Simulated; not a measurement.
**ZrS3: tests of the settings**

The task here is to estimate one member of a computed series from the others.

Computed with an electronic-structure code (DFT PBE, scalar-relativistic, plane waves, PAW for the base; runs at other levels say so in their headings and inputs, unless a step's input says otherwise).

### The system as given

Symmetry: P2_1/m, No. 11, monoclinic system. The conventional cell has a = 5.178 Å, b = 3.652 Å, c = 9.198 Å, α = 90.00°, β = 97.42°, γ = 90.00°. Zr (site symmetry m) has 8 S at 2.61 to 2.74 Å as nearest neighbours. S (site symmetry m) is surrounded by 1 S at 2.06 Å and 2 Zr at 2.62 Å. S (site symmetry m) is surrounded by 4 Zr at 2.61 to 2.74 Å.

Coordinates:

```cif
data_structure
_symmetry_space_group_name_H-M 'P2_1/m'
_symmetry_Int_Tables_number 11
_cell_length_a 5.1785
_cell_length_b 3.6516
_cell_length_c 9.1979
_cell_angle_alpha 90.000
_cell_angle_beta 97.422
_cell_angle_gamma 90.000
_cell_volume 172.47
loop_
_atom_site_label
_atom_site_type_symbol
_atom_site_symmetry_multiplicity
_atom_site_Wyckoff_symbol
_atom_site_fract_x
_atom_site_fract_y
_atom_site_fract_z
_atom_site_occupancy
Zr1 Zr 2 e 0.28476 0.75000 0.65179 1
S1 S 2 e 0.87426 0.75000 0.17591 1
S2 S 2 e 0.23786 0.25000 0.44721 1
S3 S 2 e 0.52338 0.25000 0.82381 1
```

Source of the structure: the Materials Project (structure only). It is taken as it stands there.

The first run:

Contents of input.yaml:

```yaml
crystal:
  lattice:
    - [5.1784842734, 0.0, 0.0]
    - [0.0, 3.65162466, 0.0]
    - [-1.1882176588, 0.0, 9.120816197]
  atoms:
    - { symbol: Zr, position: [0.28475845, 0.75, 0.65178673] }
    - { symbol: Zr, position: [0.71524155, 0.25, 0.34821327] }
    - { symbol: S, position: [0.87426438, 0.75, 0.17590559] }
    - { symbol: S, position: [0.12573562, 0.25, 0.82409441] }
    - { symbol: S, position: [0.23786358, 0.25, 0.44720625] }
    - { symbol: S, position: [0.76213642, 0.75, 0.55279375] }
    - { symbol: S, position: [0.52338434, 0.25, 0.82381262] }
    - { symbol: S, position: [0.47661566, 0.75, 0.17618738] }
basis:
  ecutwfc: 420
kpoints:
  mp_grid: { grid: [4, 6, 2] }
hamiltonian:
  xc: pbe
scf:
  occupations: { method: gaussian, width: 0.1 }
output:
  forces: true
  stress: true
  eigenvalues: true
```

Launch:

```
$ dft run input.yaml --threads 2 --pin off --max-ram 5120MiB --backend cpu --events-out ev --progress --plain --runs-dir out
```

Among the steps run: Probe: one point at the start; The base run, for reference; Functional set to LDA; Functional: PBEsol; Functional: r2SCAN.

One of the session's tables, all rows but one given; the rest of the session is left out.

```
functional  gap on the mesh (eV)  pressure (GPa)  largest force (eV/Å)
       PBE                  1.15             1.0                 0.367
       LDA                     ?               ?                     ?
    PBEsol                  1.05            -2.4                 0.308
    r2SCAN                  1.50             0.2                 0.124
```

**Question.** Estimate the row for LDA.

The run gave: gap on the mesh (eV): 1.01; pressure (GPa): -4.5; largest force (eV/Å): 0.305. In the column «gap on the mesh (eV)» it is the lowest.

The times were taken beside other jobs on the same host; read them as orders of magnitude.

The gap on the mesh runs from 1.01 eV (LDA) to 1.50 eV (r2SCAN). Pressures at the fixed cell order as LDA, PBEsol, r2SCAN, PBE, and so would the relaxed volumes, smallest first.

To keep in mind: The listed cell is far from this method's equilibrium (1.0 GPa, forces up to 0.37 eV/Å), so its values are not those of the relaxed crystal.

Wall times with 8 atoms in the input, where recorded: PBEsol single point, 13 s; LDA single point, 14 s; r2SCAN single point, 27 s; PBE single point (4 runs), 6 to 72 s each; PBE single point with spin-orbit coupling, 2.3 min. They ran on 2 threads of Intel Xeon at 2.7 GHz. Each time covers all that its run computed. The machines were shared with other jobs. The program was a development build.
